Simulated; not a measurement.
MnAlGe:

```
Ge Mn Al
1.0
     3.91400    0.00000    0.00000
     0.00000    3.91400    0.00000
     0.00000    0.00000    5.93300
Ge Mn Al
2 2 2
Direct
  0.00000 0.50000 0.72000
  0.50000 0.00000 0.28000
  0.50000 0.50000 0.00000
  0.00000 0.00000 0.00000
  0.00000 0.50000 0.27300
  0.50000 0.00000 0.72700
```

```yaml
Program: an electronic-structure code
Task: relaxation of cell and atoms
Functional: PBEsol
Potentials_or_basis: built-in PAW earlier set
Cutoff: "900 eV (not typed: the program's choice for these potentials)"
k_mesh: 7 × 7 × 5
Occupations: fermi-dirac, width 0.05 eV
Spin: collinear spin, ferromagnetic start
Starting_moments: "[0.0, 0.0, 4.0, 4.0, 0.0, 0.0] μB"
```

At the start: volume 15.15 Å³/atom.

Q: How do energy, volume and symmetry change on relaxing?

A: It ends after 6 steps and the volume is 14.38 Å³/atom (-5.1 %); space group P4/nmm (No. 129, to 0.05 Å); moment 3.42 μB per cell.

The path:
```
step  energy change (eV)  largest force (eV/Å)  volume (Å³)
   1              0.0000                0.7622        90.89
   2             -0.1526                0.5432        85.48
   3             -0.1831                0.1019        86.18
   4             -0.1846                0.0067        86.23
   5             -0.1847                0.0021        86.27
   6             -0.1844                0.0021        86.27
```

Final structure:
```
Ge Mn Al
1.0
     3.85220    0.00000    0.00000
     0.00000    3.85220    0.00000
     0.00000    0.00000    5.81389
Ge Mn Al
2 2 2
Direct
  0.00000 0.50000 0.72682
  0.50000 0.00000 0.27318
  0.50000 0.50000 0.00000
  0.00000 0.00000 0.00000
  0.00000 0.50000 0.29302
  0.50000 0.00000 0.70698
```

Caveat: the plane-wave basis is chosen anew once the cell has moved, so the energies of steps on either side of that aren't comparable; the PAW data sets come from PBE, with cores solved anew for the run's functional, which leaves a small shift of forces and pressure.

The PBEsol cell relaxation behind this (6 atoms in its input) needed 97 s of wall time on 2 threads of AMD EPYC 9R45 (Zen 5), with a peak memory of 1 GiB. Command: `dft run input.yaml --threads 2 --pin off --max-ram 5632MiB --backend cpu --events-out ev --progress --plain --runs-dir out`. The host was shared, and the program was a development build.
